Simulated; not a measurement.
Structure: SiO₂ (P6_422) from a database structure, at its r2SCAN minimum. The symmetry is P6_422 (No. 181, hexagonal); conventional cell a = 5.059 Å, c = 5.541 Å, 13.65 Å³ an atom. Si is surrounded by 4 O at 1.61 Å; O is surrounded by 2 Si at 1.61 Å.

3 runs of the program on this cell differ in the functional (and in the settings that go with it). Levels are in eV from each run's valence top; v1 is the last filled band, c1 the first empty one.

Run A, mean stress -0.1 GPa (compression positive):

| point | v4 | v3 | v2 | v1 | c1 | c2 |
| --- | --- | --- | --- | --- | --- | --- |
| Γ | -1.07 | -0.48 | -0.48 | -0.20 | 8.26 | 11.70 |
| M | -1.20 | -1.07 | -0.38 | -0.01 | 10.42 | 11.26 |
| K | -1.52 | -0.53 | -0.53 | -0.07 | 11.18 | 11.18 |

Run B, mean stress 0.0 GPa (compression positive):

| point | v4 | v3 | v2 | v1 | c1 | c2 |
| --- | --- | --- | --- | --- | --- | --- |
| Γ | -1.07 | -0.48 | -0.48 | -0.20 | 7.50 | 10.91 |
| M | -1.20 | -1.07 | -0.38 | -0.01 | 9.64 | 10.48 |
| K | -1.51 | -0.53 | -0.53 | -0.07 | 10.40 | 10.40 |

Run C, mean stress 0.0 GPa (compression positive):

| point | v4 | v3 | v2 | v1 | c1 | c2 |
| --- | --- | --- | --- | --- | --- | --- |
| Γ | -1.01 | -0.47 | -0.47 | -0.20 | 6.29 | 9.74 |
| M | -1.17 | -1.02 | -0.36 | -0.01 | 8.42 | 9.26 |
| K | -1.46 | -0.50 | -0.50 | -0.07 | 9.15 | 9.15 |

Task: Match the runs to r2SCAN, HSE06, PBE0.

Result: A is PBE0, B is HSE06, C is r2SCAN. In order of the gap: r2SCAN 6.29, HSE06 7.50, PBE0 8.26 eV.

Calculated for a static, non-magnetic cell.

The program warns that its thresholds are loose for a hybrid's stress.

The meshes of the hybrids are coarse, so their gaps aren't converged to the digits shown.

Wall times with 9 atoms in the input: r2SCAN single point, 7.3 s; PBE band structure, 8.3 s; PBE relaxation, 16 s; r2SCAN relaxation, 24 s; PBE0 single point, 2.2 min; HSE06 single point, 2.2 min. They ran on 4 threads of Arm Neoverse V1. Launch command: `dft run input.yaml --threads 4 --pin off --max-ram 6451MiB --backend cpu --events-out ev --progress --plain --runs-dir out`. The times give a sense of scale, and aren't a controlled comparison. The hosts were shared with other jobs. The program was a development build.
